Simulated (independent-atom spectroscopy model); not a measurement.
# LiYbS₂: electron backscattering and penetration

Material: LiYbS₂, density 5.02 g/cm³ (from a DFT-relaxed cell). Monte Carlo simulation with 6000 electron tracks, free-atom Dirac elastic cross sections and the Joy-Luo stopping power; no straggling, secondaries or channelling.

Beam tilt 45° from the normal.

```
beam (keV)  backscatter coefficient  mean exit energy / beam energy  depth holding 99 % of tracks (nm)  median deposition depth (nm)  radius holding 90 % of exits (nm)
         5                     0.45                            0.74                                210                            54                                110
        15                     0.47                            0.76                               1100                           310                                640
        50                     0.50                            0.78                               7900                          2200                               4500
```

Run: 1.9 s of CPU time on 1 thread of Intel(R) Xeon(R) Processor @ 2.60GHz (shared host), peak memory 0.87 GiB.
